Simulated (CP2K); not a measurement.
NbC (Niobocarbide):

```
Nb C
1.0
     3.16013    0.00000    0.00000
     1.58007    2.73675    0.00000
     1.58007    0.91225    2.58024
Nb C
1 1
Direct
  0.00000 0.00000 0.00000
  0.50000 0.50000 0.50000
```

Base run:

- Program: CP2K 2026.2
- Functional: PBEsol
- Potentials or basis: POTENTIAL_UZH Nb GTH-PBE-q13, C GTH-PBE-q4; TZVP-MOLOPT-PBE-GTH basis
- Density cutoff: 6123 eV
- k mesh: 10 × 10 × 10
- Occupations: gaussian, width 0.05 eV
- Spin: no spin polarisation

Its results: band gap on the k mesh none (metal or under the smearing width); pressure -0.4 GPa.

Problem. The run is repeated on the same cell with these changes: functional from PBEsol to PBE; occupations from gaussian, width 0.05 eV to gaussian, width 0.02 eV. What comes out?

Solution. Band gap on the k mesh none (metal or under the smearing width); pressure 5.8 GPa.

Caveats: the basis of atomic orbitals isn't converged, which shifts pressures, moduli and gaps; the potentials were made for another functional, which shifts forces and pressure (some runs).

Wall time of the runs with 2 atoms in the input: PBE single point, 99 s; PBEsol single point, 1.7 min. They ran on one thread of Arm Neoverse V1. Launch command: `OMP_NUM_THREADS=1 cp2k.psmp -i nbc_scf.inp -o nbc_scf.out`. This isn't a like-for-like benchmark. The hosts were shared with other jobs.
